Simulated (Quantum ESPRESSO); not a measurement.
GaP:

```
CELL_PARAMETERS angstrom
0.00000 2.72525 2.72525
2.72525 0.00000 2.72525
2.72525 2.72525 0.00000
ATOMIC_POSITIONS crystal
Ga 0.01574 0.00453 0.00660
P 0.72799 0.77351 0.75397
```

The cell isn't the ideal one: atoms moved at random, drawn with an rms of 0.1 Å.

| Item | Value |
| --- | --- |
| Program | Quantum ESPRESSO 7.5 |
| Task | Berry-phase polarisation |
| Functional | WC |
| Potentials or basis | unnamed-code NC SR PBE |
| Cutoff | 1088 eV |
| Density cutoff | 4354 eV |
| k mesh | 6 × 6 × 6 |
| Occupations | fermi-dirac, width 0.05 eV |
| Spin | no spin polarisation |
| Mixing beta | 0.5 |
| Most SCF iterations | 120 |
| SCF threshold | 4e-10 Ry |
| k points per string | 12 × 12 × 12 |

The first run showed a gap, so the response started from a second, tighter run with fixed occupations.

What formal polarisation does the Berry-phase calculation give along the three lattice vectors?

-0.260, -0.445, -0.374 C/m², each defined up to a quantum of 1.525, 1.525, 1.525 C/m², that is -0.170, -0.292, -0.245 of the quanta. A formal value alone isn't measurable: only its change along an insulating path is.

Berry phases in units of 2π:
| direction | ionic | electronic | their sum is defined modulo |
| --- | --- | --- | --- |
| a1 | -0.155 | -0.015 | 1 |
| a2 | -0.074 | -0.218 | 1 |
| a3 | -0.144 | -0.101 | 1 |

Timing: the Quantum ESPRESSO run behind this (2 atoms in its input) took 4.8 min of wall time on one thread of Arm Neoverse V2. The host was shared with other jobs, which can slow a run.
